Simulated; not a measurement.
Input, command and steps of a relaxation.

```yaml
crystal:
  lattice:
    - [3.1599011625, 0.0, 0.0]
    - [-1.5799505812, 2.7365546801, 0.0]
    - [0.0, 0.0, 10.4172347906]
  atoms:
    - { symbol: In, position: [0.0, 0.0, 0.9963084289] }
    - { symbol: Ga, position: [0.6666666667, 0.3333333333, 0.2600408761] }
    - { symbol: Ga, position: [0.6666666667, 0.3333333333, 0.7377445136] }
    - { symbol: Ga, position: [0.0, 0.0, 0.4986946673] }
    - { symbol: "N", position: [0.6666666667, 0.3333333333, 0.0808821593] }
    - { symbol: "N", position: [0.6666666667, 0.3333333333, 0.5561128414] }
    - { symbol: "N", position: [0.0, 0.0, 0.3171241463] }
    - { symbol: "N", position: [0.0, 0.0, 0.7948933672] }
basis:
  ecutwfc: 420
kpoints:
  mp_grid: { grid: [12, 12, 4] }
hamiltonian:
  xc: pbe
scf:
  occupations: { method: gaussian, width: 0.02 }
output:
  forces: true
  stress: true
  eigenvalues: true
  write_density: true
  write_potential: true
  elf: true
  volumetric_format: npy
relax:
  adjacent_minimum: "off"
  f_tol: 0.01
  max_steps: 30
  cell: { stress_tol: 0.1, fix: [volume] }
```

```bash
dft run input.yaml --threads 2 --pin off --max-ram 5120MiB --backend cpu --events-out ev --progress --plain --runs-dir out
```

Computed with DFT PBE, scalar-relativistic, plane waves, PAW.

The volume is held at 0.88 times that of the relaxed cell.

Of 4 frames 3 are shown, positions in Å and forces in eV/Å; the SCF threshold varies from step to step. Steps run on the plane waves of an earlier cell, with a Pulay correction in the pressure. The basis is chosen afresh for the last frame, the zero of the energies, and at times for earlier ones too; energy and pressure step there, also at an unchanged geometry.

```xyz
8
Lattice="3.1599 0.0000 0.0000 -1.5800 2.7366 0.0000 0.0000 0.0000 10.4172" Properties=species:S:1:pos:R:3:forces:R:3 pbc="T T T" step=1 free_energy_over_end_meV_per_atom=0.16 pressure_GPa=26.20
In    0.0000    0.0000   10.3788    0.0000    0.0000   -0.1949
Ga    1.5800    0.9122    2.7089    0.0000    0.0000    0.0522
Ga    1.5800    0.9122    7.6853    0.0000    0.0000    0.0478
Ga    0.0000    0.0000    5.1950    0.0000    0.0000    0.0411
N     1.5800    0.9122    0.8426    0.0000    0.0000    0.1313
N     1.5800    0.9122    5.7932    0.0000    0.0000   -0.0392
N     0.0000    0.0000    3.3036    0.0000    0.0000   -0.0446
N     0.0000    0.0000    8.2806    0.0000    0.0000    0.0063
8
Lattice="3.1584 0.0000 0.0000 -1.5792 2.7352 0.0000 0.0000 0.0000 10.4272" Properties=species:S:1:pos:R:3:forces:R:3 pbc="T T T" step=2 free_energy_over_end_meV_per_atom=0.01 pressure_GPa=26.09
In    0.0000    0.0000   10.3820    0.0000    0.0000   -0.0221
Ga    1.5792    0.9117    2.7143    0.0000    0.0000   -0.0031
Ga    1.5792    0.9117    7.6916    0.0000    0.0000    0.0086
Ga    0.0000    0.0000    5.2008    0.0000    0.0000    0.0089
N     1.5792    0.9117    0.8472    0.0000    0.0000    0.0328
N     1.5792    0.9117    5.7989    0.0000    0.0000   -0.0088
N     0.0000    0.0000    3.3087    0.0000    0.0000   -0.0140
N     0.0000    0.0000    8.2864    0.0000    0.0000   -0.0024
8
Lattice="3.1574 0.0000 0.0000 -1.5787 2.7344 0.0000 0.0000 0.0000 10.4339" Properties=species:S:1:pos:R:3:forces:R:3 pbc="T T T" step=4 free_energy_over_end_meV_per_atom=0.00 pressure_GPa=26.07
In    0.0000    0.0000   10.3878    0.0000    0.0000   -0.0043
Ga    1.5787    0.9115    2.7162    0.0000    0.0000   -0.0064
Ga    1.5787    0.9115    7.6960    0.0000    0.0000    0.0019
Ga    0.0000    0.0000    5.2038    0.0000    0.0000    0.0002
N     1.5787    0.9115    0.8494    0.0000    0.0000    0.0039
N     1.5787    0.9115    5.8027    0.0000    0.0000    0.0005
N     0.0000    0.0000    3.3111    0.0000    0.0000    0.0006
N     0.0000    0.0000    8.2917    0.0000    0.0000    0.0037
```

It took 64 s on 2 threads of Arm Neoverse V1 (shared host), peak memory 0.52 GiB.